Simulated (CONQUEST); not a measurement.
Crystal: In2Au.

```
Au In
1.0
     4.59761    0.00000    0.00000
     0.00000    4.59761    0.00000
     0.00000    0.00000    6.50200
Au In
2 4
Cartesian
  0.0000 0.0000 0.0000
  2.2988 2.2988 3.2510
  0.0000 2.2988 1.6255
  2.2988 0.0000 4.8765
  0.0000 2.2988 4.8765
  2.2988 0.0000 1.6255
```

| Item | Value |
| --- | --- |
| Program | CONQUEST 1.3 |
| Task | single point |
| Functional | PBEsol |
| Potentials or basis | PseudoDojo NC PBEsol, DZP, grid cutoff 120 Ha |
| k mesh | 6 × 6 × 4 |
| Occupations | fermi-dirac, width 0.05 eV |
| Spin | no spin polarisation |

On this cell: pressure 2.6 GPa; largest force zero by symmetry; band gap on the k mesh none (metal or under the smearing width).

The same run follows on a disturbed copy (atoms moved at random, drawn with an rms of 0.05 Å):

```
Au In
1.0
     4.59761    0.00000    0.00000
     0.00000    4.59761    0.00000
     0.00000    0.00000    6.50200
Au In
2 4
Direct
  0.00763 0.00149 0.00240
  0.50763 0.50149 0.50240
  0.49920 0.98947 0.75639
  0.99920 0.48947 0.25639
  0.48688 0.99884 0.24845
  0.98688 0.49884 0.74845
```

Q: What does the disturbed cell give?

A: The energy (extrapolated to zero smearing) moves by +11.9 meV/atom; pressure 3.0 GPa; largest force 0.573 eV/Å; band gap on the k mesh none (metal or under the smearing width).

Forces in eV/Å, atoms in the order of the input:
```
Au  -0.529 -0.208 -0.073
Au  -0.529 -0.208 -0.073
In   0.036  0.257 -0.153
In   0.036  0.257 -0.153
In   0.487 -0.045  0.237
In   0.487 -0.045  0.237
```

Caveats: the box holds several primitive cells, so bands are folded and the points are those of the box's own zone; the basis of atomic orbitals isn't converged, which shifts pressures, moduli and gaps; the run breaks the cell's symmetry a little (some runs).

Of two timed runs behind this (PBEsol single point), the shorter needed 3.1 min of wall time and the longer 3.2 min, on one thread of Intel Xeon Platinum 8259CL (Skylake/Cascade Lake). Launch command: `OMP_NUM_THREADS=1 Conquest`. The hosts were shared with other jobs.
